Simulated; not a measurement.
Starting structure of a cell relaxation (symmetry kept):

```
Sc Pt
1.0
     3.30341    0.00000    0.00000
     0.00000    3.30341    0.00000
     0.00000    0.00000    3.30341
Sc Pt
1 1
Direct
  0.50000 0.50000 0.50000
  0.00000 0.00000 0.00000
```

Level of theory: DFT PBE+D3(BJ), scalar-relativistic, plane waves, PAW.

Cutoff 420 eV; k points 14×14×14 on the computed 2-atom cell (Γ-centred); Gaussian smearing, width 0.10 eV; no spin polarisation.

Q: What does it relax to?

A: The volume goes down by 0.70 Å³/atom to 17.33 Å³/atom, and the energy falls by 12.3 meV/atom. Final structure:
```
Sc Pt
1.0
     3.26032    0.00000    0.00000
     0.00000    3.26032    0.00000
     0.00000    0.00000    3.26032
Sc Pt
1 1
Direct
  0.50000 0.50000 0.50000
  0.00000 0.00000 0.00000
```

Spin–orbit coupling is left out, which can shift energies with elements as heavy as these.

The PBE+D3(BJ) cell relaxation behind this (2 atoms in its input) took 25 s of wall time on one thread (processor not recorded). The program was a development build.
